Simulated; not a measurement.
A plane-wave DFT run (scalar-relativistic PAW potentials unless the input names others): input and command.

```yaml
crystal:
  lattice:
    - [0.0, 2.7229135398, 2.7229135398]
    - [2.7229135398, 0.0, 2.7229135398]
    - [2.7229135398, 2.7229135398, 0.0]
  atoms:
    - { symbol: Ni, position: [0.0, 0.0, 0.0] }
    - { symbol: Si, position: [0.25, 0.25, 0.25] }
    - { symbol: Si, position: [0.75, 0.75, 0.75] }
basis:
  ecutwfc: 420
kpoints:
  mp_grid: { grid: [14, 14, 14] }
hamiltonian:
  xc: pbe
scf:
  occupations: { method: gaussian, width: 0.1 }
  mixing: { algorithm: anderson, beta: 0.001, ndim: 1 }
  max_iter: 100
output:
  forces: true
  eigenvalues: true
  stress: true
```

```bash
dft run input.yaml --threads 1 --pin off --max-ram 2560MiB --backend cpu --events-out ev --progress --plain --runs-dir out
```

Abridged log:
```
Basis set: ecut = 420 eV, 749 PW (Γ), exchange–correlation on 54×54×54 points (8 copies of the dense FFT grid, shifted against one another)
Bands: 17, of which v1, the nominal top of the filled ones, is band 13 counted from 1 (12 counted from 0)
Symmetry: 48 space group operations
k-points: 104 of 2744
SCF iter   1: F=—  HF=-7112.408341 eV  |F-HF|=—  |Δ(HF+E_count)|=         —  Δρ=9.51e-3  dr2=2.62e-2  ethr=1.77e-3  ⟨swp⟩=5.0  Hψ=9032  notcnv=0
SCF iter   2: F=—  HF=-7112.408689 eV  |F-HF|=—  |Δ(HF+E_count)|=   3.49e-4  Δρ=1.01e-2  dr2=2.94e-2  ethr=1.01e-4  ⟨swp⟩=1.0  Hψ=2600  notcnv=0
SCF iter   3: F=—  HF=-7112.408680 eV  |F-HF|=—  |Δ(HF+E_count)|=   9.19e-6  Δρ=1.00e-2  dr2=2.92e-2  ethr=1.01e-4  ⟨swp⟩=1.0  Hψ=1759  notcnv=0
SCF iter   4: F=—  HF=-7112.408654 eV  |F-HF|=—  |Δ(HF+E_count)|=   2.66e-5  Δρ=1.00e-2  dr2=2.89e-2  ethr=1.01e-4  ⟨swp⟩=1.0  Hψ=1759  notcnv=0
SCF iter   5: F=—  HF=-7112.408627 eV  |F-HF|=—  |Δ(HF+E_count)|=   2.64e-5  Δρ=9.95e-3  dr2=2.86e-2  ethr=1.01e-4  ⟨swp⟩=1.0  Hψ=1759  notcnv=0
SCF iter   6: F=—  HF=-7112.408601 eV  |F-HF|=—  |Δ(HF+E_count)|=   2.62e-5  Δρ=9.90e-3  dr2=2.84e-2  ethr=1.01e-4  ⟨swp⟩=1.0  Hψ=1759  notcnv=0
SCF iter   7: F=—  HF=-7112.408575 eV  |F-HF|=—  |Δ(HF+E_count)|=   2.56e-5  Δρ=9.85e-3  dr2=2.81e-2  ethr=1.01e-4  ⟨swp⟩=1.0  Hψ=1759  notcnv=0
SCF iter   8: F=—  HF=-7112.408549 eV  |F-HF|=—  |Δ(HF+E_count)|=   2.62e-5  Δρ=9.81e-3  dr2=2.78e-2  ethr=1.01e-4  ⟨swp⟩=1.0  Hψ=1759  notcnv=0
   ...
SCF iter  30: F=—  HF=-7112.408047 eV  |F-HF|=—  |Δ(HF+E_count)|=   2.09e-5  Δρ=8.82e-3  dr2=2.27e-2  ethr=8.82e-5  ⟨swp⟩=1.0  Hψ=1759  notcnv=0
SCF iter  31: F=—  HF=-7112.408026 eV  |F-HF|=—  |Δ(HF+E_count)|=   2.03e-5  Δρ=8.78e-3  dr2=2.25e-2  ethr=8.74e-5  ⟨swp⟩=1.0  Hψ=1759  notcnv=0
SCF iter  32: F=—  HF=-7112.408020 eV  |F-HF|=—  |Δ(HF+E_count)|=   6.18e-6  Δρ=8.74e-3  dr2=2.23e-2  ethr=3.85e-6  ⟨swp⟩=1.2  Hψ=4045  notcnv=0
Mixer restart at iter 32: flushing history
iteration 32: the SCF's residuals had fallen too slowly under its mixing. It goes on by minimising its free energy, and can end on another state than longer mixing would; under `scf.algorithm: density_mixing` no SCF does so, but by `scf.convergence.dm_fallback`
SCF iter  33: F=—  HF=-7112.407676 eV  |F-HF|=—  |Δ(HF+E_count)|=   3.45e-4  Δρ=6.92e-3  dr2=1.23e-2  ethr=3.85e-6  ⟨swp⟩=3.5  Hψ=14956  notcnv=0
SCF iter  34: F=—  HF=-7112.406155 eV  |F-HF|=—  |Δ(HF+E_count)|=   1.52e-3  Δρ=1.91e-4  dr2=7.97e-6  ethr=3.85e-6  ⟨swp⟩=3.1  Hψ=9350  notcnv=0
SCF iter  35: F=—  HF=-7112.406147 eV  |F-HF|=—  |Δ(HF+E_count)|=   7.66e-6  Δρ=8.28e-6  dr2=3.72e-8  ethr=3.85e-10  ⟨swp⟩=4.5  Hψ=8242  notcnv=0
SCF iter  36: F=-7112.406147 eV  HF=-7112.406147 eV  |F-HF|=2.02e-10  |Δ(HF+E_count)|=   7.71e-9  Δρ=1.16e-6  dr2=2.67e-10  ethr=1.43e-10  ⟨swp⟩=2.3  Hψ=5331  notcnv=0
SCF iter  37: F=-7112.406147 eV  HF=-7112.406147 eV  |F-HF|=2.08e-10  |Δ(HF+E_count)|=  9.09e-13  Δρ=1.17e-6  dr2=2.71e-10  ethr=1.03e-12  ⟨swp⟩=1.0  Hψ=5675  notcnv=0
SCF 1 converged in 37 iterations: F = -7112.406147 eV  dr2 = 2.71e-10
SCF converged after 37 iterations
Free energy (F): -7112.406147 eV
Harris-Foulkes:  -7112.406147 eV  (|F-HF|=2.08e-10)
Internal energy: -7112.401817 eV  (E = F + TS)
E sigma→0 (E₀):  -7112.403982 eV
Entropy (-TS):   -0.004330 eV (-1.443 meV/atom)
Fermi energy:    12.929987 eV
--- Forces (eV/Å), atoms counted from 1 ---
  atom   1  Ni     0.00000000     0.00000000     0.00000000
  atom   2  Si     0.00000000     0.00000000     0.00000000
  atom   3  Si     0.00000000     0.00000000     0.00000000
--- Stress (GPa, compression-positive) ---
        0.088528       0.000000       0.000000
        0.000000       0.088528       0.000000
        0.000000       0.000000       0.088528
  P = ⅓ Tr σ = 0.0885 GPa (0.885 kbar)
```

One setting here is unusual or wrong in general: mixing far too weak (scf.mixing: not typed → {"algorithm": "anderson", "beta": 0.001, "ndim": 1}). For this cell it did little harm to the result: the run converged in 37 SCF iterations with an energy at zero smearing within 0.01 meV/atom of the reference's, pressure 0.09 GPa, largest force 0.000 eV/Å, no gap on the mesh. A reference run on usual settings, whose relaxation ended at this geometry, converged, and the end of its own relaxation has pressure 0.09 GPa, largest force 0.000 eV/Å, no gap on the mesh.

It took 26 s on 1 thread of Arm Neoverse V2, with other jobs on the host, peak memory 0.43 GiB.